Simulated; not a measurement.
# CuPd (Skaergaardite): properties at the relaxed cell

One table from this session's results is given with a row withheld; the runs are named, their logs left out.

Method: DFT PBE, scalar-relativistic, plane waves, PAW.

1 further run of the same task is left out (set aside as unsound or not needed).

## The starting structure

It takes space group Pm-3m (No. 221, cubic). The conventional cell has a = 3.015 Å, b = 3.015 Å, c = 3.015 Å, α = 90.00°, β = 90.00°, γ = 90.00°. Cu (site symmetry m-3m) has 8 Pd at 2.61 Å as nearest neighbours. Pd (site symmetry m-3m) is surrounded by 8 Cu at 2.61 Å.

As a file:

```
Cu Pd
1.0
     3.01479    0.00000    0.00000
     0.00000    3.01479    0.00000
     0.00000    0.00000    3.01479
Cu Pd
1 1
Direct
  0.00000 0.00000 0.00000
  0.50000 0.50000 0.50000
```

It is the result of an earlier relaxation at this level (volume 13.70 Å³/atom; gap on the mesh: none (metal)).

The first run:

File input.yaml:

```yaml
crystal:
  lattice:
    - [3.0147878226, 0.0, 0.0]
    - [0.0, 3.0147878226, 0.0]
    - [0.0, 0.0, 3.0147878226]
  atoms:
    - { symbol: Cu, position: [0.0, 0.0, 0.0] }
    - { symbol: Pd, position: [0.5, 0.5, 0.5] }
basis:
  ecutwfc: 420
kpoints:
  mp_grid: { grid: [14, 14, 14] }
  band_path:
    path:
      - [[0.0, 0.0, 0.0], [0.0, 0.5, 0.0], [0.5, 0.5, 0.0], [0.0, 0.0, 0.0], [0.5, 0.5, 0.5], [0.0, 0.5, 0.0]]
      - [[0.5, 0.5, 0.5], [0.5, 0.5, 0.0]]
    npoints: 14
hamiltonian:
  xc: pbe
scf:
  occupations: { method: gaussian, width: 0.1 }
  n_extra_bands: 6
output:
  forces: true
  stress: true
  eigenvalues: true
  populations: true
  dos: { projected: true, de: 0.02, nscf_kmesh: { grid: [21, 21, 21] } }
  bader: true
  write_density: true
  write_potential: true
  elf: true
  volumetric_format: npy
```

On the command line:

```console
dft run input.yaml --threads 1 --pin off --max-ram 2560MiB --backend cpu --events-out ev --progress --plain --runs-dir out
```

Among the steps run: Static run: bands, density of states and charges; The cell as listed, for comparison; The cell scaled to 0.97 of its volume; Volume × 1.03; Point at V/V0 = 0.94; Volume × 1.06; Volume × 0.91; Point at V/V0 = 1.10; Point at V/V0 = 0.88.

One of the session's tables, all rows but one given; the rest of the session is left out.

It belongs to the step «Energy against volume». 

```
volume (Å³/atom)  energy above the lowest point (meV/atom)  pressure (GPa)
          12.057                                     123.1           27.39
          12.468                                      64.6           18.50
          12.879                                         ?               ?
          13.290                                       6.3            5.06
          13.701                                       0.0           -0.01
          14.112                                       5.6           -4.22
          14.523                                      21.0           -7.70
          15.071                                      54.0          -11.41
```

Estimate the missing values for volume (Å³/atom) = 12.879.

Worked estimate for «energy above the lowest point (meV/atom)». A straight line through the neighbours (12.468, 64.6) and (13.290, 6.3) gives 64.6 + (6.3 − 64.6) × (12.879 − 12.468) / (13.290 − 12.468) = 35.4; a parabola fitted to 4 rows on both sides gives 26.7.

**Answer.** energy above the lowest point (meV/atom): 26.9; pressure (GPa): 11.15. In «energy above the lowest point (meV/atom)» the line misses by +8.5 and the parabola by -0.2.

Wall times with 2 atoms in the input, where recorded: PBE single point (9 runs), 3.5 to 26 s each; PBE cell relaxation, 20 s. They ran on one thread of Arm Neoverse V1. Each time covers all that its run computed. The hosts were shared, so the times are rough. The program was a development build.
